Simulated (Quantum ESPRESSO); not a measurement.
A run of Quantum ESPRESSO 7.5 is set up as follows.

File pw.in:

```
&CONTROL
  calculation = 'scf'
  prefix = 'pwscf'
  outdir = './tmp'
  pseudo_dir = './pseudo'
  tprnfor = .true.
  tstress = .true.
  disk_io = 'low'
/
&SYSTEM
  ibrav = 0
  nat = 2
  ntyp = 2
  ecutwfc = 45
  ecutrho = 360
  nbnd = 14
  occupations = 'smearing'
  smearing = 'fd'
  degauss = 0.00367493
/
&ELECTRONS
  conv_thr = 4d-10
  electron_maxstep = 120
  mixing_beta = 0.5
/
ATOMIC_SPECIES
Ba   137.3270 ba_pbesol_v1.uspp.F.UPF
O     15.9990 o_pbesol_v1.2.uspp.F.UPF
CELL_PARAMETERS angstrom
   0.0000000000    2.7500000000    2.7500000000
   2.7500000000    0.0000000000    2.7500000000
   2.7500000000    2.7500000000    0.0000000000
ATOMIC_POSITIONS crystal
Ba     0.0000000000    0.0000000000    0.0000000000
O      0.5000000000    0.5000000000    0.5000000000
K_POINTS automatic
2 2 2 1 1 1
```

Contents of scf2.in:

```
&CONTROL
  calculation = 'scf'
  prefix = 'pwscf'
  outdir = './tmp'
  pseudo_dir = './pseudo'
  tprnfor = .true.
  tstress = .true.
  disk_io = 'low'
/
&SYSTEM
  ibrav = 0
  nat = 2
  ntyp = 2
  ecutwfc = 45
  ecutrho = 360
  nbnd = 14
  occupations = 'fixed'
/
&ELECTRONS
  conv_thr = 1d-13
  electron_maxstep = 120
  mixing_beta = 0.5
  startingpot = 'file'
  startingwfc = 'file'
/
ATOMIC_SPECIES
Ba   137.3270 ba_pbesol_v1.uspp.F.UPF
O     15.9990 o_pbesol_v1.2.uspp.F.UPF
CELL_PARAMETERS angstrom
   0.0000000000    2.7500000000    2.7500000000
   2.7500000000    0.0000000000    2.7500000000
   2.7500000000    2.7500000000    0.0000000000
ATOMIC_POSITIONS crystal
Ba     0.0000000000    0.0000000000    0.0000000000
O      0.5000000000    0.5000000000    0.5000000000
K_POINTS automatic
2 2 2 1 1 1
```

ph.in

```
phonons of BaO
&INPUTPH
  prefix = 'pwscf'
  outdir = './tmp'
  tr2_ph = 1d-16
  fildyn = 'dyn'
  niter_ph = 60
  alpha_mix(1) = 0.7
  epsil = .true.
/
0.0000000000 0.0000000000 0.0000000000
```

The input dynmat.in:

```
&INPUT
  fildyn = 'dyn'
  asr = 'crystal'
  lperm = .true.
  filout = 'dynmat.disp'
  fileig = 'dynmat.eig'
/
```

File dynmat_lo.in:

```
&INPUT
  fildyn = 'dyn'
  asr = 'crystal'
  filout = 'dynmat_lo.disp'
  fileig = 'dynmat_lo.eig'
  q(1) = 0
  q(2) = 0
  q(3) = 1
/
```

Potentials or basis: GBRV 1.5 PBEsol.

Command:

```console
$ OMP_NUM_THREADS=1 pw.x -in pw.in > pw.out
$ OMP_NUM_THREADS=1 pw.x -in scf2.in > scf2.out
$ OMP_NUM_THREADS=1 ph.x -in ph.in > ph.out
$ OMP_NUM_THREADS=1 dynmat.x -in dynmat.in > dynmat.out
$ OMP_NUM_THREADS=1 dynmat.x -in dynmat_lo.in > dynmat_lo.out
```

(1) Predict the electronic dielectric tensor (diagonal).

(2) What does it give for the Born charges (mean of the diagonal)?

(3) Predict the static dielectric tensor (diagonal).

(4) What does it give for the pressure?

Answers

(1) 3.42.

(2) Ba +2.90; O -2.11 e.

(3) 18.29.

(4) -0.6 GPa.

Caveat: the k mesh is coarse (spacing up to 0.99 Å⁻¹), so the values aren't converged; the mesh is thin for the dielectric tensor, Born charges and intensities, which usually come out too large; the Born charges break their sum rule by 0.79 e, a sign of too thin a mesh.

The PBEsol phonon run behind this took 58 s (wall time) on one thread of Arm Neoverse V1. The host was shared with other jobs.
